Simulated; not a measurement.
# TiSi (Amm2): convergence with wavefunction cutoff

Aim: find how far wavefunction cutoff must go before the results for TiSi settle, at r2SCAN. This setting moves, with any that are tied to it; all else stays.

Program: an electronic-structure code. These are calculated values, not measurements. Logs are shortened: lines on timing, memory, paths and dates and some standing lists are left out, and cuts for length are marked.

## 1. The crystal as given

It takes space group Amm2 (No. 38, orthorhombic). Conventional cell: a = 3.799 Å, b = 3.613 Å, c = 4.279 Å, α = 90.00°, β = 90.00°, γ = 90.00°. Ti (site symmetry mm2) has 8 Si at 2.62 to 2.90 Å and 4 Ti at 2.80 Å as nearest neighbours. Si (site symmetry mm2) is surrounded by 8 Ti at 2.62 to 2.90 Å and 4 Si at 2.80 Å.

The cell comes from a database or a generator and needn't be the stable form of this composition.

## 2. With wavefunction cutoff 200 eV

Contents of input.yaml:

```yaml
crystal:
  lattice:
    - [3.798949, 0.0, 0.0]
    - [0.0, 1.806697, 2.139481]
    - [0.0, -1.806697, 2.139481]
  atoms:
    - { symbol: Ti, position: [0.0, 0.044836, 0.044836] }
    - { symbol: Si, position: [0.5, 0.556664, 0.556664] }
hamiltonian:
  xc: r2scan
  pseudopotentials: { kind: paw }
kpoints:
  mp_grid: { grid: [6, 8, 8] }
scf:
  occupations: { method: cold, width: 0.1 }
output:
  forces: true
  stress: true
  eigenvalues: true
basis:
  ecutwfc: "200 eV"
```

Potentials or basis: built-in PAW.

Started as:

```
> dft run input.yaml --threads 2 --pin off --max-ram 5632MiB --backend cpu --events-out ev --progress --plain --runs-dir out
```

The log of the run:

```text
Warning: basis.ecutwfc = 200 eV is below the records' recommended 500 eV, and the density's cutoff is lower with it unless basis.ecutrho_ratio is high enough to keep the records' density cutoff: compare with a run at a higher cutoff
Warning: RAYON_NUM_THREADS=2 ignored (pool sized by the plan → 2); use --threads N
Engine: dft, aarch64-unknown-linux-gnu
Pseudopotentials: kind: paw
Pseudopotential: Ti, paw, valence charge 12, recommended cutoff 500 eV (meta_gga), Ti.paw
Pseudopotential: Si, paw, valence charge 4, recommended cutoff 500 eV (meta_gga), Si.paw
Functional definition: r2SCAN
  parameter k0 = 0.174
  parameter k1 = 0.065
  parameter a1 = 4.9479
  exchange = r2scan_x(k0 = k0, k1 = k1, a1 = a1)
  correlation = r2scan_c
Crystal: 2 atoms, lattice volume = 29.369 Å³
Basis set: ecut = 200 eV, 193 PW (Γ), exchange–correlation on 72×60×60 points (64 copies of the dense FFT grid, shifted against one another)
Bands: 12, of which v1, the nominal top of the filled ones, is band 8 counted from 1 (7 counted from 0)
Symmetry: 4 space group operations
Space group: Amm2 (ITA 38), of the structure as read, at distance tolerance 3.1e-5 Å
k-points: 84 of 384 (time reversal used)
Non-local potential: Ti, projectors of the file, l = 0: 3, l = 1: 2, l = 2: 3, l = 3: 1
Non-local potential: Si, projectors of the file, l = 0: 2, l = 1: 2, l = 2: 2
PAW form: soft (Blöchl's): semilocal exchange-correlation on the pseudo side does not see the compensation charge
PAW frozen core: Ti, regenerated for the run's functional (the file was generated under x = pbe(κ = 0.804, μ = 0.2195149727645171), c = pbe(β = 0.06672455060314922))
PAW frozen core: Si, regenerated for the run's functional (the file was generated under x = pbe(κ = 0.804, μ = 0.2195149727645171), c = pbe(β = 0.06672455060314922))
PAW one-centre angular grid: Ti, 590 points (default); XC on 160 Gauss nodes
PAW one-centre angular grid: Si, 302 points (default); XC on 160 Gauss nodes
Initial density: superposition of atomic densities (neutral atoms: chi_scale 0, normalization atom), corrected by the library's trained network
Initial wavefunctions: pseudopotential atomic-orbital guess
Functional: x = r2scan, c = r2scan; τ floored in thin density (d = 2e-4 eV/Å³)
SCF iter   1: F=—  HF=-3139.573439 eV  |F-HF|=—  |Δ(HF+E_count)|=         —  Δρ=8.16e-2  dr2=1.46e0  dr2_τ=2.32e-1  ethr=1.77e-3  ⟨swp⟩=5.0  Hψ=5216  notcnv=0
preconditioner: auto → none  [metal: Δε(μ)=0.027 eV  Ē_g=7.205 eV  σ=0.100 eV  W_gap=0.19  n_scr=6 (ndim 8)  ℏωp=19.4 eV  f_vac=0.000  D(μ)=1.89/eV (n_scr^D=22)  sad-step TF]
[... 8 lines left out ...]
SCF converged after 8 iterations
Stability not checked: this state was not tested for a lower state beside it, because cold or Methfessel-Paxton smearing, or corrected tetrahedra, fill the levels in a way that the test cannot read (fill_not_monotonic; see scf.lower_state_search)
Free energy (F): -3139.008572 eV
Harris-Foulkes:  -3139.008572 eV  (|F-HF|=7.00e-11)
Internal energy: -3139.008747 eV  (E = F + TS)
E sigma→0 (E₀):  -3139.008630 eV
Entropy (-TS):   0.000175 eV (0.088 meV/atom)
Fermi energy:    13.402164 eV
--- Per-component energies (eV) ---
  E_band       = -153.623705
  E_kinetic    = 325.930868
  E_local      = -945.929252  (includes V_loc(G=0)·N_el)
  E_nonlocal   = 28.974020
  E_hartree    = 401.664799
  E_xc         = -148.356905
  E_vxc        = -188.470655  (∫ρ·V_xc dr)
  E_paw        = -1576.608589  (= ΣΔE_a)
  E_vpaw       = -188.860253  (= ΣTr[D̂ρ^β])
  E_aug_tail   = 0.002910  (compensation charges beyond the density's cutoff)
  E_vtau       = 11.399728  (kinetic-family band-sum trace: ∫τ·v_τ [+ j·A + Jᵃ·Aᵃ] dr)
  E_ewald      = -1224.356707
  E_core_change = -0.329890  (= ΣΔE_core)
  E_smearing   = 0.000175  (= −TS)
  E_closure    = 0.000000  (closes the sum)
  Σ components = -3139.008572   (vs F -3139.008572, Δ=0.00e0)
--- Forces (eV/Å), atoms counted from 1 ---
  atom   1  Ti    -0.00000000     0.00000000     0.00160990
  atom   2  Si     0.00000000    -0.00000000    -0.00145388
  max |Σ_I F_I| component: 1.56e-4 eV/Å
--- Stress (GPa, compression-positive) ---
       -2.981077      -0.000000      -0.000000
       -0.000000       3.463937       0.000000
       -0.000000       0.000000       3.974789
  P = ⅓ Tr σ = 1.4859 GPa (14.859 kbar)
--- Band table (eV; the first three rows and the last of 84) ---
  k-point 0: bands = ["-47.5022", "-22.2922", "-21.7715", "-21.7280", "0.9244", "10.7088", "11.5501", "12.0513", "15.3846", "15.7327", "16.5678", "18.8820"]
  k-point 1: bands = ["-47.4917", "-22.2734", "-21.7503", "-21.6469", "1.2591", "11.0283", "11.3684", "12.1568", "15.3926", "15.9394", "16.3405", "17.2873"]
  k-point 2: bands = ["-47.4715", "-22.2815", "-22.0349", "-21.7139", "2.2314", "10.8802", "10.9097", "11.7622", "15.6378", "15.6797", "15.9091", "16.4559"]
  k-point 83: bands = ["-47.3781", "-22.1704", "-22.1562", "-22.0457", "8.3043", "9.4580", "9.8688", "10.1225", "15.6828", "16.0461", "16.3004", "17.4771"]
```

It took 1.7 s on 2 threads of Arm Neoverse V2, shared host; peak memory 0.28 GiB.

Results:

| Property | Result |
| --- | --- |
| Free energy | -3139.0086 eV |
| Pressure | 1.5 GPa |
| Band gap on the k mesh | none (metal or under the smearing width) |

## 3. With wavefunction cutoff 250 eV

Changes to input.yaml since step 2:

```diff
@@ -20,2 +20,2 @@
 basis:
-  ecutwfc: "200 eV"
+  ecutwfc: "250 eV"
```

Potentials or basis: built-in PAW.

Started as:

```
> dft run input.yaml --threads 2 --pin off --max-ram 5632MiB --backend cpu --events-out ev --progress --plain --runs-dir out
```

It took 1.7 s on 2 threads of Arm Neoverse V2, shared host; peak memory 0.29 GiB.

What came out:

| Item | Value |
| --- | --- |
| Free energy | -3143.5363 eV |
| Pressure | -2.5 GPa |
| Largest force | 0.049 eV/Å |
| Band gap on the k mesh | none (metal or under the smearing width) |

## 4. With wavefunction cutoff 300 eV

Changes to input.yaml since step 3:

```diff
@@ -20,2 +20,2 @@
 basis:
-  ecutwfc: "250 eV"
+  ecutwfc: "300 eV"
```

Started as:

```
> dft run input.yaml --threads 2 --pin off --max-ram 5632MiB --backend cpu --events-out ev --progress --plain --runs-dir out
```

It took 2.1 s on 2 threads of Arm Neoverse V2, shared host; peak memory 0.3 GiB.

Results:

```
Free energy            : -3144.3596 eV
Pressure               : -2.1 GPa
Largest force          : 0.041 eV/Å
Band gap on the k mesh : none (metal or under the smearing width)
```

## 5. With wavefunction cutoff 350 eV

Changes to input.yaml since step 4:

```diff
@@ -20,2 +20,2 @@
 basis:
-  ecutwfc: "300 eV"
+  ecutwfc: "350 eV"
```

Started as:

```
> dft run input.yaml --threads 2 --pin off --max-ram 5632MiB --backend cpu --events-out ev --progress --plain --runs-dir out
```

Run time: 2.8 s. Hardware: 2 threads of Arm Neoverse V2, shared host; peak memory 0.32 GiB.

Results:

```
Free energy            : -3144.4787 eV
Pressure               : -1.8 GPa
Largest force          : 0.037 eV/Å
Band gap on the k mesh : none (metal or under the smearing width)
```

## 6. With wavefunction cutoff 400 eV

Changes to input.yaml since step 5:

```diff
@@ -20,2 +20,2 @@
 basis:
-  ecutwfc: "350 eV"
+  ecutwfc: "400 eV"
```

Potentials or basis: built-in PAW.

Started as:

```
> dft run input.yaml --threads 2 --pin off --max-ram 5632MiB --backend cpu --events-out ev --progress --plain --runs-dir out
```

Wall time 3.4 s (2 threads of Arm Neoverse V2, shared host); peak memory 0.35 GiB.

Results (log left out):

```
Free energy            : -3144.4888 eV
Pressure               : -1.8 GPa
Largest force          : 0.038 eV/Å
Band gap on the k mesh : none (metal or under the smearing width)
```

## 7. With wavefunction cutoff 450 eV

Changes to input.yaml since step 6:

```diff
@@ -20,2 +20,2 @@
 basis:
-  ecutwfc: "400 eV"
+  ecutwfc: "450 eV"
```

Started as:

```
> dft run input.yaml --threads 2 --pin off --max-ram 5632MiB --backend cpu --events-out ev --progress --plain --runs-dir out
```

It took 3.8 s on 2 threads of Arm Neoverse V2, shared host; peak memory 0.36 GiB.

Results (log left out):

```yaml
Free_energy: -3144.4906 eV
Pressure: -1.8 GPa
Largest_force: 0.038 eV/Å
Band_gap_on_the_k_mesh: none (metal or under the smearing width)
```

## 8. With wavefunction cutoff 500 eV

Changes to input.yaml since step 7:

```diff
@@ -20,2 +20,2 @@
 basis:
-  ecutwfc: "450 eV"
+  ecutwfc: "500 eV"
```

Started as:

```
> dft run input.yaml --threads 2 --pin off --max-ram 5632MiB --backend cpu --events-out ev --progress --plain --runs-dir out
```

Run time: 5 s. Hardware: 2 threads of Arm Neoverse V2, shared host; peak memory 0.4 GiB.

It converged, with:

* Free energy: -3144.4922 eV
* Pressure: -1.8 GPa
* Largest force: 0.038 eV/Å
* Band gap on the k mesh: none (metal or under the smearing width)

## 9. With wavefunction cutoff 600 eV

Changes to input.yaml since step 8:

```diff
@@ -20,2 +20,2 @@
 basis:
-  ecutwfc: "500 eV"
+  ecutwfc: "600 eV"
```

Potentials or basis: built-in PAW.

Started as:

```
> dft run input.yaml --threads 2 --pin off --max-ram 5632MiB --backend cpu --events-out ev --progress --plain --runs-dir out
```

Run time: 5.2 s. Hardware: 2 threads of Arm Neoverse V2, shared host; peak memory 0.42 GiB.

It converged, with:

| Item | Value |
| --- | --- |
| Free energy | -3144.4944 eV |
| Pressure | -1.8 GPa |
| Largest force | 0.039 eV/Å |
| Band gap on the k mesh | none (metal or under the smearing width) |

## 10. With wavefunction cutoff 800 eV

Changes to input.yaml since step 9:

```diff
@@ -20,2 +20,2 @@
 basis:
-  ecutwfc: "600 eV"
+  ecutwfc: "800 eV"
```

Started as:

```
> dft run input.yaml --threads 2 --pin off --max-ram 5632MiB --backend cpu --events-out ev --progress --plain --runs-dir out
```

It took 6.8 s on 2 threads of Arm Neoverse V2, shared host; peak memory 0.47 GiB.

It converged, with:

| Quantity | Value |
| --- | --- |
| Free energy | -3144.4960 eV |
| Pressure | -1.8 GPa |
| Largest force | 0.039 eV/Å |
| Band gap on the k mesh | none (metal or under the smearing width) |

## 11. Result

```csv
wavefunction cutoff,"energy less the tightest run, at zero smearing (meV/atom)",pressure (GPa),largest force (eV/Å),SCF cycles,CPU time (s),peak memory (GiB)
200 eV,2743.78,1.49,0.002,8,3.2,0.28
250 eV,479.93,-2.45,0.049,7,3.2,0.29
300 eV,68.20,-2.08,0.041,7,4,0.3
350 eV,8.69,-1.78,0.037,7,5.4,0.32
400 eV,3.61,-1.78,0.038,7,6.5,0.35
450 eV,2.72,-1.78,0.038,7,7.3,0.36
500 eV,1.92,-1.77,0.038,7,9.7,0.4
600 eV,0.82,-1.76,0.039,7,10,0.42
800 eV,0.00,-1.77,0.039,7,13,0.47
```

Against the tightest run, the energy stays within 1 meV/atom from 600 eV on; the pressure stays within 0.1 GPa from 350 eV on; the largest force stays within 0.005 eV/Å from 300 eV on. The tightest run that finished is the yardstick and may itself not be fully converged.

Caveats: the PAW data sets come from PBE, with cores solved anew for the run's functional, which leaves a small shift of forces and pressure.
